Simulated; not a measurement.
## NbRu3 under changes of volume

One of the cells (14.661 Å³/atom); the others are scaled copies at fixed shape and fractional positions:

```
Ru Nb
1.0
     3.88511    0.00000    0.00000
     0.00000    3.88511    0.00000
     0.00000    0.00000    3.88511
Ru Nb
3 1
Cartesian
  1.9426 0.0000 1.9426
  1.9426 1.9426 0.0000
  0.0000 1.9426 1.9426
  0.0000 0.0000 0.0000
```

The cell comes from a database or a generator and needn't be the stable form of this composition.

- Program: an electronic-structure code
- Functional: r2SCAN
- Potentials or basis: built-in PAW
- Cutoff: 500 eV (not typed: the program's choice for these potentials)
- k mesh: 7 × 7 × 7
- Occupations: fermi-dirac, width 0.05 eV
- Spin: no spin polarisation

| volume (Å³/atom) | energy over the lowest point (meV/atom) | pressure (GPa) |
| --- | --- | --- |
| 13.781 | 34.29 | 16.5 |
| 14.074 | ? | ? |
| 14.367 | 0.00 | 2.8 |
| 14.661 | 0.34 | -3.0 |
| 14.954 | 10.71 | -8.2 |
| 15.247 | 30.10 | -12.8 |
| 15.540 | 57.48 | -17.0 |

Task: What does the run at 14.074 Å³/atom give?

Result: Energy over the lowest point 10.89 meV/atom; pressure 9.2 GPa.

Worked out: A Birch-Murnaghan fit of order 3 (a polynomial in V^(-2/3)) to the other rows has its minimum at 14.50 Å³/atom with B0 = V·E''(V) = 288 GPa and B' = 4.5. It gives 10.88 meV/atom at 14.074 Å³/atom, against the run's 10.89, and -dE/dV = 9.2 GPa, against 9.2.

Energies are extrapolated to zero smearing.

Caveats: the PAW data sets come from PBE, with cores solved anew for the run's functional, which leaves a small shift of forces and pressure.

Run times: 7 timed runs behind this (r2SCAN single point; inputs of 4 atoms) took 3.2 to 3.6 s of wall time each (median 3.4 s), on 2 threads of Arm Neoverse V1. Launch command: `dft run input.yaml --threads 2 --pin off --max-ram 5632MiB --backend cpu --events-out ev --progress --plain --runs-dir out`. The hosts were shared with other jobs. The program was a development build.
